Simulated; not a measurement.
**WS₂: do energies and stresses tell the same story?**

These are results of an electronic-structure code, DFT r2SCAN, scalar-relativistic, plane waves, PAW, not measurements.

Cutoff 500 eV; k points 12×12×2 on the computed 3-atom cell (Γ-centred); Gaussian smearing, width 0.02 eV; no spin polarisation.

Relaxed cell: P-6m2, a = 3.181 Å, b = 3.181 Å, c = 16.951 Å, α = 90.00°, β = 90.00°, γ = 120.00°, 3 atoms in the primitive cell. This form isn't the usual stable structure of the compound.

Energies at zero smearing and pressures from the stress tensor, at volumes with shape and atoms relaxed:
```
V (Å³/atom) E − E(first) (meV/atom) P (GPa)
     46.546                     0.00   -0.045
     48.031                     0.01   -0.043
     49.517                    -0.02    0.001
     51.002                    -0.02   -0.002
     52.488                    -0.01   -0.039
```

Problem. Check P = −dE/dV between neighbouring volumes, and get the bulk modulus from the pressures alone.

Solution. With 1 eV/Å³ = 160.2 GPa:
```json
{"middle V (Å³/atom)": "47.288", "−ΔE/ΔV (GPa)": "-0.001", "mean P (GPa)": "-0.044"}
{"middle V (Å³/atom)": "48.774", "−ΔE/ΔV (GPa)": "0.002", "mean P (GPa)": "-0.021"}
{"middle V (Å³/atom)": "50.259", "−ΔE/ΔV (GPa)": "0.000", "mean P (GPa)": "0.000"}
{"middle V (Å³/atom)": "51.745", "−ΔE/ΔV (GPa)": "0.000", "mean P (GPa)": "-0.020"}
```

The two differ by 0.043 GPa at most. The mean of two end pressures misses the average over a step by about ΔV² P″/12, up to 0.010 GPa here; with that taken off 0.053 GPa remains, from the finite cutoff, the mesh or the relaxation's tolerance. Around V = 51.002 Å³/atom, the two neighbours give B = −V ΔP/ΔV = 51.002 × 0.040 / 2.971 = 0.7 GPa, against B0 = 0.1 GPa from the Birch–Murnaghan fit of the energies, which describes these points poorly (B0' = -21.1).

Spin–orbit coupling is left out, which can shift energies with elements as heavy as these. The cell holds layers, and where no dispersion correction was added their binding is poorly described.

Wall times with 3 atoms in the input, where recorded: r2SCAN cell relaxation, 88 s; r2SCAN fixed-volume relaxation (4 runs), 78 s to 1.9 min each; r2SCAN single point, 1.9 min. They ran on one thread of Intel Xeon Platinum 8259CL (Skylake/Cascade Lake). Launch command: `dft run input.yaml --threads 1 --pin off --max-ram 2560MiB --backend cpu --events-out ev --progress --plain --runs-dir out`. Each time covers all that its run computed. The hosts were shared, so the times are rough. The program was a development build.
